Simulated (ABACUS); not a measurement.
Pa:

```
Pa
1.0
    -1.96250    1.96250    1.61900
     1.96250   -1.96250    1.61900
     1.96250    1.96250   -1.61900
Pa
1
Direct
  0.00000 0.00000 0.00000
```

Base run:

```yaml
Program: ABACUS 3.10.1
Functional: PBE
Potentials_or_basis: unnamed-code NC PBE, unnamed-code NC actinides
Cutoff: 1129 eV
Density_cutoff: 4517 eV
Basis: plane waves
k_mesh: 9 × 9 × 9
Occupations: fermi-dirac, width 0.05 eV
Spin: no spin polarisation
```

Its results: band gap on the k mesh none (metal or under the smearing width); pressure 0.2 GPa.

Task: The run is repeated on the same cell with these changes: functional from PBE to PBEsol. What comes out?

Result: Band gap on the k mesh none (metal or under the smearing width); pressure -5.1 GPa.

PBEsol binds more tightly than PBE, so the same cell stands under less pressure.

Caveats: spin-orbit coupling is left out, which moves the levels of the heavy elements; the potentials were made for another functional, which shifts forces and pressure (some runs).

Wall times: PBEsol band structure, 14 s on 4 MPI ranks of Intel Xeon 6975P-C (Granite Rapids); PBE band structure, 16 s on 4 MPI ranks of Intel Xeon Platinum 8488C (Sapphire Rapids). Launch command: `OMP_NUM_THREADS=1 mpirun -np 4 abacus > log`. Each time covers all that its run computed. The hosts were shared with other jobs.
